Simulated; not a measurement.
**Run record: TiO2**

We look at TiO2: an experimental structure (space group I4_1/amd), with 6 atoms per cell. Source: COD entry 1526931, which need not be the ambient phase.

Method: DFT, PBE, PAW, plane waves, scalar-relativistic.

The input:

```yaml
crystal:
  lattice:
    - [-1.8855, 1.8855, 4.715]
    - [1.8855, -1.8855, 4.715]
    - [1.8855, 1.8855, -4.715]
  atoms:
    - { symbol: O, position: [0.2906, 0.2906, 0.0] }
    - { symbol: O, position: [0.0406, 0.5406, 0.5] }
    - { symbol: O, position: [0.4594, 0.9594, 0.5] }
    - { symbol: O, position: [0.7094, 0.7094, 0.0] }
    - { symbol: Ti, position: [0.5, 0.5, 0.0], spin: 1.0 }
    - { symbol: Ti, position: [0.25, 0.75, 0.5], spin: 1.0 }
magnetization:
  spin_polarized: true
hamiltonian:
  xc: pbe
  pseudopotentials: { kind: paw }
basis:
  ecutwfc: 420
kpoints:
  mp_grid: { grid: [6, 6, 8] }
scf:
  occupations: { method: fermi_dirac, width: 0.05 }
  lower_state_search: "off"
  algorithm: density_mixing
  max_iter: 200
  mixing: { algorithm: anderson, ndim: 1, beta: 0.05, preconditioner: none }
output:
  forces: true
  stress: true
```

The run was started with:
```sh
dft run input.yaml --threads 2 --pin off --max-ram 5120MiB --backend cpu --events-out ev --progress --plain --runs-dir out
```

Program output, abridged:

```
Warning: crystal.symmetry: narrowed to the stabiliser of the k-point mesh — unitary ops 16 → 4; excluded 12 operations that carry a point of the 6×6×8 mesh (shift [0, 0, 0]) off the mesh (the run samples exactly the mesh kpoints.mp_grid names, as under crystal.symmetry.detect: false, and its converged state has the mesh's symmetry, not the crystal's; [...]
basis.fft_grid_basis auto: the FFT boxes are laid along the combinations [[1, 0, 1], [0, 1, 1], [0, 0, 1]] of the cell's own vectors, 3.771, 3.771 and 5.417 Å long. The dense box has 27×27×40 points. Along the cell's own vectors, as sized, it would have 40×40×40, 2.19 times as many. [...]
Pseudopotentials: kind: paw
Pseudopotential: O, paw, valence charge 6, recommended cutoff 420 eV (normal), O.paw
Pseudopotential: Ti, paw, valence charge 12, recommended cutoff 420 eV (normal), Ti.paw
Functional definition: PBE
Crystal: 6 atoms, lattice volume = 67.049 Å³
Basis set: ecut = 420 eV, 1283 PW (Γ), FFT grids on a1+a3, a2+a3, a3, exchange–correlation on 54×54×80 points (8 copies of the dense FFT grid, shifted against one another)
Bands: 31, of which v1, the nominal top of the filled ones, is band 24 counted from 1 (23 counted from 0)
Symmetry: 4 space group operations
k-points: 89 of 288
Non-local potential: O, projectors of the file, l = 0: 2, l = 1: 2, l = 2: 1
Non-local potential: Ti, projectors of the file, l = 0: 3, l = 1: 2, l = 2: 3, l = 3: 1
Initial density: superposition of atomic densities (chi_scale 0.1, normalization cell, long waves kept (reshape's long-wave potential 0.00 eV rms))
Starting moments: Σ|m| = 2 μB on 2 of 6 sites
Initial wavefunctions: pseudopotential atomic-orbital guess
Functional: x = pbe(κ = 0.804, μ = 0.2195149727645171), c = pbe(β = 0.06672455060314922)
SCF iter   1: F=—  HF=-7277.606063 eV  |F-HF|=—  |Δ(HF+E_count)|=         —  Δρ=5.59e-2 (↑5.35e-2 ↓5.59e-2)  dr2=3.01e0  dr2_m=1.19e0  M=0.000 μB ∫|m|=0.437 μB  β_m=0.05  ethr=3.10e-3  ⟨swp⟩=5.8  Hψ=22197  notcnv=0
SCF iter   2: F=—  HF=-7277.480619 eV  |F-HF|=—  |Δ(HF+E_count)|=   1.25e-1  Δρ=5.27e-2 (↑4.87e-2 ↓5.27e-2)  dr2=2.34e0  dr2_m=1.07e0  M=0.000 μB ∫|m|=0.434 μB  β_m=0.05  ethr=3.10e-3  ⟨swp⟩=1.0  Hψ=6942  notcnv=0
SCF iter   3: F=—  HF=-7277.398474 eV  |F-HF|=—  |Δ(HF+E_count)|=   8.21e-2  Δρ=4.99e-2 (↑4.46e-2 ↓4.99e-2)  dr2=1.86e0  dr2_m=9.75e-1  M=0.000 μB ∫|m|=0.426 μB  β_m=0.05  ethr=3.10e-3  ⟨swp⟩=1.0  Hψ=5340  notcnv=0
SCF iter   4: F=—  HF=-7277.344243 eV  |F-HF|=—  |Δ(HF+E_count)|=   5.42e-2  Δρ=4.73e-2 (↑4.16e-2 ↓4.73e-2)  dr2=1.52e0  dr2_m=8.86e-1  M=0.000 μB ∫|m|=0.416 μB  β_m=0.05  ethr=3.10e-3  ⟨swp⟩=1.0  Hψ=5340  notcnv=0
SCF iter   5: F=—  HF=-7277.308691 eV  |F-HF|=—  |Δ(HF+E_count)|=   3.56e-2  Δρ=4.49e-2 (↑3.90e-2 ↓4.49e-2)  dr2=1.26e0  dr2_m=8.05e-1  M=0.000 μB ∫|m|=0.406 μB  β_m=0.05  ethr=3.10e-3  ⟨swp⟩=1.0  Hψ=5340  notcnv=0
SCF iter   6: F=—  HF=-7277.285957 eV  |F-HF|=—  |Δ(HF+E_count)|=   2.27e-2  Δρ=4.27e-2 (↑3.68e-2 ↓4.27e-2)  dr2=1.06e0  dr2_m=7.33e-1  M=0.000 μB ∫|m|=0.394 μB  β_m=0.05  ethr=2.63e-3  ⟨swp⟩=1.0  Hψ=5340  notcnv=0
SCF iter   7: F=—  HF=-7277.272210 eV  |F-HF|=—  |Δ(HF+E_count)|=   1.37e-2  Δρ=4.06e-2 (↑3.49e-2 ↓4.06e-2)  dr2=9.00e-1  dr2_m=6.68e-1  M=0.000 μB ∫|m|=0.382 μB  β_m=0.05  ethr=2.21e-3  ⟨swp⟩=1.0  Hψ=5340  notcnv=0
[... 19 iterations left out ...]
SCF iter  27: F=—  HF=-7277.369508 eV  |F-HF|=—  |Δ(HF+E_count)|=   4.89e-3  Δρ=1.51e-2 (↑1.44e-2 ↓1.51e-2)  dr2=6.48e-2  dr2_m=1.09e-1  M=0.000 μB ∫|m|=0.191 μB  β_m=0.05  ethr=1.52e-4  ⟨swp⟩=1.0  Hψ=5367  notcnv=0  defer=178
SCF iter  28: F=—  HF=-7277.374067 eV  |F-HF|=—  |Δ(HF+E_count)|=   4.56e-3  Δρ=1.44e-2 (↑1.38e-2 ↓1.44e-2)  dr2=5.77e-2  dr2_m=9.93e-2  M=0.000 μB ∫|m|=0.184 μB  β_m=0.05  ethr=1.35e-4  ⟨swp⟩=1.0  Hψ=5403  notcnv=0  defer=178
SCF iter  29: F=—  HF=-7277.378314 eV  |F-HF|=—  |Δ(HF+E_count)|=   4.25e-3  Δρ=1.37e-2 (↑1.32e-2 ↓1.37e-2)  dr2=5.15e-2  dr2_m=9.08e-2  M=0.000 μB ∫|m|=0.178 μB  β_m=0.05  ethr=1.20e-4  ⟨swp⟩=1.0  Hψ=5349  notcnv=0  defer=178
SCF iter  30: F=—  HF=-7277.382259 eV  |F-HF|=—  |Δ(HF+E_count)|=   3.94e-3  Δρ=1.31e-2 (↑1.26e-2 ↓1.31e-2)  dr2=4.59e-2  dr2_m=8.31e-2  M=0.000 μB ∫|m|=0.172 μB  β_m=0.05  ethr=1.07e-4  ⟨swp⟩=1.0  Hψ=5403  notcnv=0  defer=178
SCF iter  31: F=—  HF=-7277.385921 eV  |F-HF|=—  |Δ(HF+E_count)|=   3.66e-3  Δρ=1.25e-2 (↑1.21e-2 ↓1.25e-2)  dr2=4.10e-2  dr2_m=7.60e-2  M=0.000 μB ∫|m|=0.166 μB  β_m=0.05  ethr=9.57e-5  ⟨swp⟩=1.0  Hψ=5385  notcnv=0  defer=178
SCF iter  32: F=—  HF=-7277.389315 eV  |F-HF|=—  |Δ(HF+E_count)|=   3.39e-3  Δρ=1.19e-2 (↑1.15e-2 ↓1.19e-2)  dr2=3.66e-2  dr2_m=6.95e-2  M=0.000 μB ∫|m|=0.160 μB  β_m=0.05  ethr=8.54e-5  ⟨swp⟩=1.0  Hψ=5376  notcnv=0  defer=178
SCF iter  33: F=—  HF=-7277.392456 eV  |F-HF|=—  |Δ(HF+E_count)|=   3.14e-3  Δρ=1.14e-2 (↑1.10e-2 ↓1.14e-2)  dr2=3.28e-2  dr2_m=6.36e-2  M=0.000 μB ∫|m|=0.155 μB  β_m=0.05  ethr=7.63e-5  ⟨swp⟩=1.0  Hψ=5340  notcnv=0  defer=178
[... 157 lines of further cycles ...]
SCF iter 191: F=—  HF=-7277.428794 eV  |F-HF|=—  |Δ(HF+E_count)|=   1.64e-8  Δρ=2.63e-5 (↑2.56e-5 ↓2.63e-5)  dr2=4.22e-9  dr2_m=4.12e-7  M=0.000 μB ∫|m|=0.001 μB  β_m=0.05  ethr=9.69e-12  ⟨swp⟩=2.2  Hψ=9275  notcnv=0
SCF iter 192: F=—  HF=-7277.428794 eV  |F-HF|=—  |Δ(HF+E_count)|=   1.53e-8  Δρ=2.54e-5 (↑2.48e-5 ↓2.54e-5)  dr2=3.83e-9  dr2_m=3.85e-7  M=0.000 μB ∫|m|=0.001 μB  β_m=0.05  ethr=8.80e-12  ⟨swp⟩=2.1  Hψ=10336  notcnv=0
SCF iter 193: F=—  HF=-7277.428794 eV  |F-HF|=—  |Δ(HF+E_count)|=   1.43e-8  Δρ=2.46e-5 (↑2.39e-5 ↓2.46e-5)  dr2=3.48e-9  dr2_m=3.60e-7  M=0.000 μB ∫|m|=0.001 μB  β_m=0.05  ethr=7.98e-12  ⟨swp⟩=2.1  Hψ=9301  notcnv=0
SCF iter 194: F=—  HF=-7277.428794 eV  |F-HF|=—  |Δ(HF+E_count)|=   1.34e-8  Δρ=2.38e-5 (↑2.31e-5 ↓2.38e-5)  dr2=3.16e-9  dr2_m=3.37e-7  M=0.000 μB ∫|m|=0.001 μB  β_m=0.05  ethr=7.25e-12  ⟨swp⟩=2.0  Hψ=9662  notcnv=0
SCF iter 195: F=—  HF=-7277.428794 eV  |F-HF|=—  |Δ(HF+E_count)|=   1.25e-8  Δρ=2.30e-5 (↑2.24e-5 ↓2.30e-5)  dr2=2.86e-9  dr2_m=3.15e-7  M=0.000 μB ∫|m|=0.001 μB  β_m=0.05  ethr=6.58e-12  ⟨swp⟩=2.0  Hψ=9854  notcnv=0
SCF iter 196: F=—  HF=-7277.428794 eV  |F-HF|=—  |Δ(HF+E_count)|=   1.17e-8  Δρ=2.22e-5 (↑2.16e-5 ↓2.22e-5)  dr2=2.60e-9  dr2_m=2.94e-7  M=0.000 μB ∫|m|=0.001 μB  β_m=0.05  ethr=5.97e-12  ⟨swp⟩=2.0  Hψ=9712  notcnv=0
SCF iter 197: F=—  HF=-7277.428794 eV  |F-HF|=—  |Δ(HF+E_count)|=   1.09e-8  Δρ=2.15e-5 (↑2.09e-5 ↓2.15e-5)  dr2=2.36e-9  dr2_m=2.75e-7  M=0.000 μB ∫|m|=0.001 μB  β_m=0.05  ethr=5.42e-12  ⟨swp⟩=2.0  Hψ=9286  notcnv=0
SCF iter 198: F=—  HF=-7277.428794 eV  |F-HF|=—  |Δ(HF+E_count)|=   1.02e-8  Δρ=2.08e-5 (↑2.02e-5 ↓2.08e-5)  dr2=2.14e-9  dr2_m=2.57e-7  M=0.000 μB ∫|m|=0.001 μB  β_m=0.05  ethr=4.92e-12  ⟨swp⟩=2.0  Hψ=10127  notcnv=0
SCF iter 199: F=—  HF=-7277.428794 eV  |F-HF|=—  |Δ(HF+E_count)|=   9.56e-9  Δρ=2.01e-5 (↑1.96e-5 ↓2.01e-5)  dr2=1.94e-9  dr2_m=2.41e-7  M=0.000 μB ∫|m|=0.001 μB  β_m=0.05  ethr=4.46e-12  ⟨swp⟩=2.0  Hψ=9854  notcnv=0
SCF iter 200: F=—  HF=-7277.428794 eV  |F-HF|=—  |Δ(HF+E_count)|=   8.94e-9  Δρ=1.94e-5 (↑1.89e-5 ↓1.94e-5)  dr2=1.77e-9  dr2_m=2.25e-7  M=0.000 μB ∫|m|=0.001 μB  β_m=0.05  ethr=4.05e-12  ⟨swp⟩=2.0  Hψ=9654  notcnv=0
Error: did not converge after 200 iterations: magnetization_residual = 2.25e-7 (threshold 1.00e-7), under the density mixer `anderson` [...]
```

Gaps of semilocal functionals run low against measured ones. Only one magnetic start was run, with no search, so the state need not be the lowest. The mesh has less symmetry than the lattice, which lowers the symmetry of the run.

The run took 100 s on 2 threads of Arm Neoverse V2, on a shared host, peak memory 0.48 GiB.
